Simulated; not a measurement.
# GaCu3 (P1): convergence with k mesh

Aim: find how far k mesh must go before the results for GaCu3 settle, at PBEsol. This setting moves, with any that are tied to it; all else stays.

Everything below comes from runs of the program. Logs are shortened: lines on timing, memory, paths and dates and some standing lists are left out, and cuts for length are marked.

### Step 1. The cell of the first run

The typed cell holds 4 atoms: a = 3.645 Å, b = 3.645 Å, c = 3.645 Å, α = 90.00°, β = 90.00°, γ = 90.00°.

The cell comes from a database or a generator and needn't be the stable form of this composition.

The cell isn't the ideal one: atoms moved at random, drawn with an rms of 0.05 Å.

### Step 2. With k mesh 2 × 2 × 2

input.yaml reads:

```yaml
crystal:
  lattice:
    - [3.64539486, 0.0, 0.0]
    - [0.0, 3.64539486, 0.0]
    - [0.0, 0.0, 3.64539486]
  atoms:
    - { symbol: Ga, position: [0.009599, 0.010686, 0.01161] }
    - { symbol: Cu, position: [0.001566, 0.49366, 0.496862] }
    - { symbol: Cu, position: [0.515063, 0.502791, 0.004807] }
    - { symbol: Cu, position: [0.499012, -0.006267, 0.50363] }
hamiltonian:
  xc: pbesol
  pseudopotentials: { kind: paw }
kpoints:
  mp_grid: { grid: [2, 2, 2] }
scf:
  occupations: { method: gaussian, width: 0.1 }
output:
  forces: true
  stress: true
  eigenvalues: true
```

Potentials or basis: built-in PAW.

Run with:

```sh
> dft run input.yaml --threads 2 --pin off --max-ram 5632MiB --backend cpu --events-out ev --progress --plain --runs-dir out
```

It took 0.91 s on 2 threads of Arm Neoverse V2, shared host; peak memory 0.3 GiB.

Results:

* Free energy: -23510.8032 eV
* Pressure: -3.2 GPa
* Largest force: 0.378 eV/Å
* Band gap on the k mesh: none (metal or under the smearing width)

### Step 3. With k mesh 3 × 3 × 3

Edit input.yaml of step 2 so:

```diff
@@ -14,3 +14,3 @@
 kpoints:
-  mp_grid: { grid: [2, 2, 2] }
+  mp_grid: { grid: [3, 3, 3] }
 scf:
```

Potentials or basis: built-in PAW.

Run with:

```sh
> dft run input.yaml --threads 2 --pin off --max-ram 5632MiB --backend cpu --events-out ev --progress --plain --runs-dir out
```

Run time: 2 s. Hardware: 2 threads of Arm Neoverse V2, shared host; peak memory 0.3 GiB.

Results:

```
Free energy            : -23510.3262 eV
Pressure               : -0.5 GPa
Largest force          : 0.370 eV/Å
Band gap on the k mesh : none (metal or under the smearing width)
```

### Step 4. With k mesh 4 × 4 × 4

Edit input.yaml of step 3 so:

```diff
@@ -14,3 +14,3 @@
 kpoints:
-  mp_grid: { grid: [3, 3, 3] }
+  mp_grid: { grid: [4, 4, 4] }
 scf:
```

Run with:

```sh
> dft run input.yaml --threads 2 --pin off --max-ram 5632MiB --backend cpu --events-out ev --progress --plain --runs-dir out
```

Wall time 4.3 s (2 threads of Arm Neoverse V2, shared host); peak memory 0.32 GiB.

What came out:

- Free energy: -23509.9374 eV
- Pressure: -0.9 GPa
- Largest force: 0.417 eV/Å
- Band gap on the k mesh: none (metal or under the smearing width)

### Step 5. With k mesh 5 × 5 × 5

Edit input.yaml of step 4 so:

```diff
@@ -14,3 +14,3 @@
 kpoints:
-  mp_grid: { grid: [4, 4, 4] }
+  mp_grid: { grid: [5, 5, 5] }
 scf:
```

Run with:

```sh
> dft run input.yaml --threads 2 --pin off --max-ram 5632MiB --backend cpu --events-out ev --progress --plain --runs-dir out
```

It took 6.7 s on 2 threads of Arm Neoverse V2, shared host; peak memory 0.36 GiB.

What came out:

* Free energy: -23509.9012 eV
* Pressure: -0.9 GPa
* Largest force: 0.410 eV/Å
* Band gap on the k mesh: none (metal or under the smearing width)

### Step 6. With k mesh 7 × 7 × 7

Edit input.yaml of step 5 so:

```diff
@@ -14,3 +14,3 @@
 kpoints:
-  mp_grid: { grid: [5, 5, 5] }
+  mp_grid: { grid: [7, 7, 7] }
 scf:
```

Potentials or basis: built-in PAW.

Run with:

```sh
> dft run input.yaml --threads 2 --pin off --max-ram 5632MiB --backend cpu --events-out ev --progress --plain --runs-dir out
```

It took 18 s on 2 threads of Arm Neoverse V2, shared host; peak memory 0.49 GiB.

The run converged. Its results:

| Property | Result |
| --- | --- |
| Free energy | -23509.9857 eV |
| Pressure | -0.9 GPa |
| Largest force | 0.400 eV/Å |
| Band gap on the k mesh | none (metal or under the smearing width) |

### Step 7. With k mesh 8 × 8 × 8

Edit input.yaml of step 6 so:

```diff
@@ -14,3 +14,3 @@
 kpoints:
-  mp_grid: { grid: [7, 7, 7] }
+  mp_grid: { grid: [8, 8, 8] }
 scf:
```

Run with:

```sh
> dft run input.yaml --threads 2 --pin off --max-ram 5632MiB --backend cpu --events-out ev --progress --plain --runs-dir out
```

It took 28 s on 2 threads of Arm Neoverse V2, shared host; peak memory 0.61 GiB.

It converged, with:

| Quantity | Value |
| --- | --- |
| Free energy | -23509.9504 eV |
| Pressure | -1.0 GPa |
| Largest force | 0.407 eV/Å |
| Band gap on the k mesh | none (metal or under the smearing width) |

### Step 8. With k mesh 10 × 10 × 10

Edit input.yaml of step 7 so:

```diff
@@ -14,3 +14,3 @@
 kpoints:
-  mp_grid: { grid: [8, 8, 8] }
+  mp_grid: { grid: [10, 10, 10] }
 scf:
```

Run with:

```sh
> dft run input.yaml --threads 2 --pin off --max-ram 5632MiB --backend cpu --events-out ev --progress --plain --runs-dir out
```

It took 61 s on 2 threads of Arm Neoverse V2, shared host; peak memory 0.91 GiB.

The run converged. Its results:

```yaml
Free_energy: -23509.9577 eV
Pressure: -0.9 GPa
Largest_force: 0.405 eV/Å
Band_gap_on_the_k_mesh: none (metal or under the smearing width)
```

### Step 9. With k mesh 12 × 12 × 12

Edit input.yaml of step 8 so:

```diff
@@ -14,3 +14,3 @@
 kpoints:
-  mp_grid: { grid: [10, 10, 10] }
+  mp_grid: { grid: [12, 12, 12] }
 scf:
```

Potentials or basis: built-in PAW.

Run with:

```sh
> dft run input.yaml --threads 2 --pin off --max-ram 5632MiB --backend cpu --events-out ev --progress --plain --runs-dir out
```

Output:

```text
Warning: RAYON_NUM_THREADS=2 ignored (pool sized by the plan → 2); use --threads N
Engine: dft, aarch64-unknown-linux-gnu
Pseudopotentials: kind: paw
Pseudopotential: Ga, paw, valence charge 13, recommended cutoff 420 eV (normal), Ga.paw
Pseudopotential: Cu, paw, valence charge 19, recommended cutoff 420 eV (normal), Cu.paw
Functional definition: PBEsol
  exchange = pbesol_x
  correlation = pbesol_c
Crystal: 4 atoms, lattice volume = 48.443 Å³
Basis set: ecut = 420 eV, 949 PW (Γ), exchange–correlation on 50×50×50 points (8 copies of the dense FFT grid, shifted against one another)
Bands: 42, of which v1, the nominal top of the filled ones, is band 35 counted from 1 (34 counted from 0)
Symmetry: 1 space group operations
Space group: P1 (ITA 1), of the structure as read, at distance tolerance 3.6e-5 Å
k-points: 868 of 1728 (time reversal used)
Non-local potential: Ga, projectors of the file, l = 0: 2, l = 1: 2, l = 2: 3, l = 3: 1
Non-local potential: Cu, projectors of the file, l = 0: 3, l = 1: 2, l = 2: 3, l = 3: 1
PAW form: soft (Blöchl's): semilocal exchange-correlation on the pseudo side does not see the compensation charge
PAW frozen core: Ga, regenerated for the run's functional, and the local potential with it (the file was generated under x = pbe(κ = 0.804, μ = 0.2195149727645171), c = pbe(β = 0.06672455060314922))
PAW frozen core: Cu, regenerated for the run's functional, and the local potential with it (the file was generated under x = pbe(κ = 0.804, μ = 0.2195149727645171), c = pbe(β = 0.06672455060314922))
PAW one-centre angular grid: Ga, 590 points (default); XC on 64 Gauss nodes
PAW one-centre angular grid: Cu, 590 points (default); XC on 64 Gauss nodes
Initial density: superposition of atomic densities (neutral atoms: chi_scale 0, normalization atom), corrected by the library's trained network
Initial wavefunctions: pseudopotential atomic-orbital guess
Functional: x = pbesol(κ = 0.804, μ = 0.12345679012345678), c = pbesol(β = 0.046)
SCF iter   1: F=—  HF=-23509.966594 eV  |F-HF|=—  |Δ(HF+E_count)|=         —  Δρ=1.62e-2  dr2=6.68e-2  ethr=1.77e-3  ⟨swp⟩=5.2  Hψ=118026  notcnv=0  defer=591
preconditioner: auto → Kerker (q_TF=auto, 2.901 Å⁻¹)  [metal: Δε(μ)=0.069 eV  Ē_g=12.217 eV  σ=0.100 eV  W_gap=0.37  n_scr=18 (ndim 8)  ℏωp=36.2 eV  f_vac=0.000  D(μ)=1.23/eV (n_scr^D=6)]
SCF iter   2: F=—  HF=-23509.952325 eV  |F-HF|=—  |Δ(HF+E_count)|=   1.43e-2  Δρ=1.49e-3  dr2=6.62e-4  ethr=9.54e-5  ⟨swp⟩=2.0  Hψ=61435  notcnv=0  defer=1741
SCF iter   3: F=—  HF=-23509.951618 eV  |F-HF|=—  |Δ(HF+E_count)|=   7.07e-4  Δρ=1.87e-3  dr2=1.08e-3  ethr=9.46e-7  ⟨swp⟩=2.0  Hψ=64485  notcnv=0  defer=1741
SCF iter   4: F=—  HF=-23509.951270 eV  |F-HF|=—  |Δ(HF+E_count)|=   3.48e-4  Δρ=4.98e-4  dr2=8.92e-5  ethr=9.46e-7  ⟨swp⟩=2.0  Hψ=47042  notcnv=0  defer=1741
SCF iter   5: F=—  HF=-23509.951264 eV  |F-HF|=—  |Δ(HF+E_count)|=   6.62e-6  Δρ=1.33e-4  dr2=7.55e-6  ethr=1.27e-7  ⟨swp⟩=2.2  Hψ=48265  notcnv=0  defer=1741
SCF iter   6: F=—  HF=-23509.951262 eV  |F-HF|=—  |Δ(HF+E_count)|=   1.78e-6  Δρ=3.96e-5  dr2=6.52e-7  ethr=1.08e-8  ⟨swp⟩=2.1  Hψ=52121  notcnv=0  defer=1741
SCF iter   7: F=—  HF=-23509.951262 eV  |F-HF|=—  |Δ(HF+E_count)|=   2.38e-7  Δρ=1.50e-5  dr2=9.48e-8  ethr=1.43e-10  ⟨swp⟩=8.9  Hψ=173087  notcnv=0
SCF iter   8: F=-23509.951262 eV  HF=-23509.951262 eV  |F-HF|=9.40e-9  |Δ(HF+E_count)|=   9.80e-8  Δρ=3.91e-6  dr2=1.21e-8  ethr=1.35e-10  ⟨swp⟩=4.9  Hψ=122919  notcnv=0
SCF 1 converged in 8 iterations: F = -23509.951262 eV  dr2 = 1.21e-8
SCF converged after 8 iterations
Free energy (F): -23509.951262 eV
Harris-Foulkes:  -23509.951262 eV  (|F-HF|=9.40e-9)
Internal energy: -23509.945297 eV  (E = F + TS)
E sigma→0 (E₀):  -23509.948279 eV
Entropy (-TS):   -0.005964 eV (-1.491 meV/atom)
Fermi energy:    16.438678 eV
--- Per-component energies (eV) ---
  E_band       = -1068.215728
  E_kinetic    = 1018.583365
  E_local      = -13988.532120  (includes V_loc(G=0)·N_el)
  E_nonlocal   = 1600.511530
  E_hartree    = 6233.789654
  E_xc         = -337.485525
  E_vxc        = -406.821638  (∫ρ·V_xc dr)
  E_paw        = -6828.454749  (= ΣΔE_a)
  E_vpaw       = -1759.538853  (= ΣTr[D̂ρ^β])
  E_aug_tail   = 0.000576  (compensation charges beyond the density's cutoff)
  E_ewald      = -11209.839611
  E_core_change = 1.481584  (= ΣΔE_core)
  E_smearing   = -0.005964  (= −TS)
  E_closure    = -0.000000  (closes the sum)
  Σ components = -23509.951262   (vs F -23509.951262, Δ=0.00e0)
--- Forces (eV/Å), atoms counted from 1 ---
  atom   1  Ga    -0.05784730    -0.29584799    -0.27403022
  atom   2  Cu     0.12266302     0.19281552     0.26166170
  atom   3  Cu    -0.19400507     0.00638293    -0.10754107
  atom   4  Cu     0.12918761     0.09663892     0.11989897
  max |Σ_I F_I| component: 1.06e-5 eV/Å
--- Stress (GPa, compression-positive) ---
       -1.097218      -0.087006       0.163738
       -0.087006      -1.050963       0.205192
        0.163738       0.205192      -0.886535
  P = ⅓ Tr σ = -1.0116 GPa (-10.116 kbar)
--- Band table (eV; the first three rows and the last of 868) ---
  k-point 0: bands = ["-96.2476", "-96.2359", "-96.2333", "-53.8145", "-53.8121", "-53.8109", "-53.7950", "-53.7936", "-53.7922", "-53.6840", "-53.6813", "-53.6802", "1.4791", "1.4795", "1.5307", "1.5315", "1.5321", "5.2201", "11.0363", "11.9743", "11.9844", "12.0990", "12.1015", "12.1031", "13.4931", "13.4996", "13.5013", "14.0770", "14.0787", "14.2926", "14.5299", "14.5357", "14.5364", "15.9834", "15.9873", "15.9961", "20.1819", "21.6244", "21.6298", "26.6740", "26.6764", "26.6951"]
  k-point 1: bands = ["-96.2474", "-96.2359", "-96.2334", "-53.8141", "-53.8117", "-53.8104", "-53.7953", "-53.7935", "-53.7922", "-53.6847", "-53.6818", "-53.6801", "1.4806", "1.4840", "1.5305", "1.5314", "1.5323", "5.2999", "11.0551", "11.9255", "12.0191", "12.0994", "12.1090", "12.1240", "13.4461", "13.4550", "13.4913", "14.0413", "14.0788", "14.2653", "14.4122", "14.4223", "14.5352", "15.5172", "16.2243", "16.2285", "20.4050", "21.6515", "22.1123", "26.3350", "26.4222", "26.4348"]
  k-point 2: bands = ["-96.2469", "-96.2361", "-96.2337", "-53.8130", "-53.8106", "-53.8090", "-53.7961", "-53.7936", "-53.7921", "-53.6865", "-53.6829", "-53.6804", "1.4837", "1.4972", "1.5299", "1.5309", "1.5332", "5.5379", "11.0710", "11.7608", "12.1093", "12.1218", "12.1440", "12.1631", "13.3343", "13.3408", "13.4520", "13.9252", "14.0741", "14.1565", "14.1861", "14.2412", "14.5354", "14.6506", "16.7883", "16.7909", "20.6434", "21.7284", "23.5074", "25.4745", "25.5046", "25.6080"]
  k-point 867: bands = ["-96.2419", "-96.2379", "-96.2370", "-53.8293", "-53.8270", "-53.8253", "-53.7723", "-53.7704", "-53.7690", "-53.7475", "-53.6645", "-53.6623", "1.4808", "1.4814", "1.4820", "1.5935", "1.5938", "9.2493", "11.5891", "11.5944", "11.5980", "12.9240", "12.9304", "12.9361", "13.3228", "13.3383", "13.3403", "13.6034", "13.6079", "13.6169", "13.7022", "13.7149", "14.3582", "14.3658", "14.3686", "14.9931", "16.5794", "18.6562", "18.6615", "18.6639", "33.9572", "33.9633"]
```

It took 1.7 min on 2 threads of Arm Neoverse V2, shared host; peak memory 1.4 GiB.

What came out:

```yaml
Free_energy: -23509.9513 eV
Pressure: -1.0 GPa
Largest_force: 0.407 eV/Å
Band_gap_on_the_k_mesh: none (metal or under the smearing width)
```

### Step 10. The series at a glance

```
      k mesh  energy less the tightest run, at zero smearing (meV/atom)  pressure (GPa)  largest force (eV/Å)  SCF cycles  CPU time (s)  peak memory (GiB)
   2 × 2 × 2                                                    -211.33           -3.17                 0.378           8           1.7                0.3
   3 × 3 × 3                                                     -94.45           -0.46                 0.370           8           3.9                0.3
   4 × 4 × 4                                                       3.72           -0.87                 0.417           8           8.5               0.32
   5 × 5 × 5                                                      12.93           -0.86                 0.410           7            13               0.36
   7 × 7 × 7                                                      -8.95           -0.95                 0.400           7            35               0.49
   8 × 8 × 8                                                       0.18           -1.05                 0.407           8            56               0.61
10 × 10 × 10                                                      -1.91           -0.94                 0.405           8           120               0.91
12 × 12 × 12                                                       0.00           -1.01                 0.407           8           210                1.4
```

Against the tightest run, the pressure stays within 0.1 GPa from 7 × 7 × 7 on; the largest force stays within 0.005 eV/Å from 8 × 8 × 8 on. Not settled before the last step: the energy (to 1 meV/atom). Meshes of other sizes hit other points, so gaps and Fermi surfaces needn't settle smoothly. The tightest run that finished is the yardstick and may itself not be fully converged.

Caveats: the PAW data sets come from PBE, with cores solved anew for the run's functional, which leaves a small shift of forces and pressure.
